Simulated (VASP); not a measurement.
GaP: elastic constants with PBE

Crystal: GaP.

```xyz
4
Lattice="3.8417 0.0000 0.0000 -1.9209 3.3270 0.0000 0.0000 0.0000 6.3329" Properties=species:S:1:pos:R:3 pbc="T T T"
Ga    0.0000    2.2180    0.0003
Ga    1.9209    1.1090    3.1668
P     0.0000    2.2180    2.3682
P     1.9209    1.1090    5.5346
```

Measurements of this composition are mostly on another form, of space group No. 216.

| Item | Value |
| --- | --- |
| Program | VASP 6.6.1 |
| Task | elastic constants |
| Functional | PBE |
| Potentials or basis | VASP PAW PBE potentials, release 64 (Ga_d, P) |
| Cutoff | 600 eV |
| k mesh | 6 × 6 × 3 |
| Occupations | fermi-dirac, width 0.05 eV |
| Spin | no spin polarisation |
| Ions in elastic constants | relaxed |
| Further INCAR settings | ALGO = Normal; EDIFF = 1e-08; IBRION = 6; POTIM = 0.015; NSW = 1; ISIF = 3 |

```
Relaxed volume                                          : 20.86 Å³/atom
Relaxed cell                                            : a = 3.882 Å, b = 3.882 Å, c = 6.394 Å, α = 90.00°, β = 90.00°, γ = 120.00°
Space group after relaxing (to 0.05 Å)                  : P6_3mc (No. 186)
Voigt bulk modulus                                      : 76 GPa
Highest phonon frequency at Γ, LO-TO splitting left out : 353 cm⁻¹
```

Step by step:
```
step  energy change (eV)  largest force (eV/Å)  pressure (GPa)  volume (Å³)
   1              0.0000                0.0049            2.49        80.94
   2             -0.0146                0.0162           -1.09        84.68
   3             -0.0188                0.0098            0.00        83.44
   4             -0.0188                0.0101           -0.04        83.49
   5             -0.0189                0.0028            0.02        83.43
   6             -0.0189                0.0024            0.03        83.43
   7             -0.0189                0.0008            0.00        83.45
```

Final structure:
```cif
data_structure
_symmetry_space_group_name_H-M 'P 1'
_symmetry_Int_Tables_number 1
_cell_length_a 3.8819
_cell_length_b 3.8819
_cell_length_c 6.3943
_cell_angle_alpha 90.000
_cell_angle_beta 90.000
_cell_angle_gamma 120.000
_cell_volume 83.45
loop_
_atom_site_label
_atom_site_type_symbol
_atom_site_fract_x
_atom_site_fract_y
_atom_site_fract_z
_atom_site_occupancy
Ga1 Ga 0.33333 0.66667 0.99996 1
Ga2 Ga 0.66667 0.33333 0.49996 1
P1 P 0.33333 0.66667 0.37404 1
P2 P 0.66667 0.33333 0.87404 1
```

Phonon frequencies in cm⁻¹ (negative: imaginary):
| q point | frequencies |
| --- | --- |
| (0.000, 0.000, 0.000) | 0 0 0 77 77 224 334 334 342 345 345 353 |

Elastic tensor in Voigt notation (GPa, in the Cartesian axes of the cell as first typed):
```
151  47  29   0   0   0
 47 151  29   0   0   0
 29  29 175   0   0   0
  0   0   0  42   0   0
  0   0   0   0  42   0
  0   0   0   0   0  52
```

Clamped-ion elastic tensor (GPa):
```
175  36  18   0   0   0
 36 175  18   0   0   0
 18  18 196   0   0   0
  0   0   0  50   0   0
  0   0   0   0  50   0
  0   0   0   0   0  70
```

It took 13 min on 1 thread of AMD EPYC 9R45 (Zen 5) (shared host), peak memory 0.33 GiB.
